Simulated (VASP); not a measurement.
Ti2O3: single point with PBE

**The experiment to reproduce.**

“The c-axis dimer and its electronic break-up: the insulator-to-metal transition in Ti2O3”, 2017, arxiv:1710.08771 quotes, for a bulk crystal of Ti2O3: band gap 0.2 eV (optical).

Ti2O3:

```xyz
10
Lattice="2.5630 1.4797 4.6260 -2.5630 1.4797 4.6260 0.0000 -2.9595 4.6260" Properties=species:S:1:pos:R:3 pbc="T T T"
Ti    0.0000    0.0000    4.8118
Ti    0.0000    0.0000    2.1272
Ti    0.0000    0.0000    9.0662
Ti    0.0000    0.0000   11.7508
O    -0.9704    1.4797    8.0955
O    -0.7963   -1.5802    8.0955
O     1.7667    0.1005    8.0955
O     0.9704   -1.4797    5.7825
O     0.7963    1.5802    5.7825
O    -1.7667   -0.1005    5.7825
```

```json
{
 "Program": "VASP 6.6.1",
 "Task": "single point",
 "Functional": "PBE",
 "Potentials or basis": "VASP PAW PBE potentials, release 64 (Ti_sv, O)",
 "Cutoff": "520 eV",
 "k mesh": "6 × 6 × 6",
 "Occupations": "gaussian, width 0.1 eV",
 "Spin": "no spin polarisation"
}
```

| Property | Result |
| --- | --- |
| Pressure | 0.4 GPa |
| Largest force | 0.106 eV/Å |
| Band gap on the k mesh | none (metal or under the smearing width) |

Forces on the atoms (eV/Å):
```
Ti   0.000  0.000 -0.106
Ti   0.000  0.000  0.106
Ti   0.000  0.000  0.106
Ti   0.000  0.000 -0.106
O    0.043  0.000  0.000
O   -0.022  0.037  0.000
O   -0.022 -0.037  0.000
O   -0.043  0.000  0.000
O    0.022 -0.037  0.000
O    0.022  0.037  0.000
```

Stress tensor (GPa, compression positive):
```
-0.32  0.00  0.00
 0.00 -0.32  0.00
 0.00  0.00  1.71
```

Levels at points of the mesh, in eV from the Fermi level:
| k point | band 39 | band 40 | band 41 | band 42 | band 43 | band 44 | band 45 | band 46 |
| --- | --- | --- | --- | --- | --- | --- | --- | --- |
| (0.00, 0.00, 0.00) | -4.09 | -3.98 | -0.78 | -0.09 | -0.09 | 0.43 | 0.43 | 0.43 |
| (0.50, 0.00, 0.00) | -4.21 | -4.21 | -0.65 | -0.65 | 0.34 | 0.34 | 0.68 | 0.68 |
| (0.50, 0.50, 0.00) | -4.63 | -4.22 | -0.71 | -0.53 | 0.02 | 0.02 | 0.57 | 0.80 |
| (0.50, 0.50, 0.50) | -4.70 | -4.70 | 0.46 | 0.46 | 0.48 | 0.48 | 0.48 | 0.48 |

It took 27 min on 1 thread of AMD EPYC 7R13 Processor (Zen 3), on a shared host, peak memory 0.3 GiB.

Measured gap of Ti2O3: 0.2 eV (optical; quoted in “The c-axis dimer and its electronic break-up: the insulator-to-metal transition in Ti2O3”, 2017, arxiv:1710.08771). This calculation gives 0.00 eV (-0.20 eV). The value is that of PBE on a finite k mesh, which can miss the band edges, without temperature or zero-point motion. Semilocal functionals fall short of measured gaps as a rule.

Caveat: semilocal functionals often make such compounds metallic where correlation or magnetic order opens a gap, which also shifts bond lengths.
